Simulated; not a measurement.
The system is TlF.

```
Tl F
1.0
     0.00000    2.74750    3.04000
     2.59000    0.00000    3.04000
     2.59000    2.74750    0.00000
Tl F
1 1
Direct
  0.00000 0.00000 0.00000
  0.50000 0.50000 0.50000
```

```yaml
Program: an electronic-structure code
Task: single point
Functional: PBE
Potentials_or_basis: all-electron LAPW, scalar-relativistic
Cutoff: 255 eV (chosen from the basis error)
Basis_error_allowed: 0.001 eV/atom
k_mesh: 8 × 8 × 8
Occupations: fermi-dirac, width 0.05 eV
Spin: no spin polarisation
```

On this cell: pressure 3.8 GPa; largest force under 0.003 eV/Å; band gap on the k mesh 1.93 eV, direct.

The same run follows on a disturbed copy (atoms moved at random, drawn with an rms of 0.05 Å):

```xyz
2
Lattice="0.0000 2.7475 3.0400 2.5900 0.0000 3.0400 2.5900 2.7475 0.0000" Properties=species:S:1:pos:R:3 pbc="T T T"
Tl   -0.0232   -0.0679    0.0094
F     2.5947    2.7150    3.0115
```

Question: What changes?

Answer: The energy moves by +0.3 meV/atom; pressure 3.8 GPa; largest force 0.051 eV/Å; band gap on the k mesh 1.93 eV, direct.

Forces on the atoms (eV/Å):
```
Tl   0.046  0.014  0.017
F   -0.046 -0.014 -0.017
```

Stress tensor (GPa, compression positive):
```
7.79 0.00 0.00
0.00 3.54 0.00
0.00 0.00 0.14
```

Caveats: spin-orbit coupling is left out, which as a rule narrows the gap of such compounds by several tenths of an eV.

A k mesh can miss the band edges.

The runs don't all hold the same shells in valence.

Run times: of two timed runs behind this (PBE single point; inputs of 2 atoms), the shorter needed 29 s of wall time and the longer 2.7 min, on one thread of Arm Neoverse V1. Launch command: `dft run input.yaml --threads 1 --pin off --max-ram 3072MiB --backend cpu --events-out ev --progress --plain --runs-dir out`. The hosts were shared, and the program was a development build.
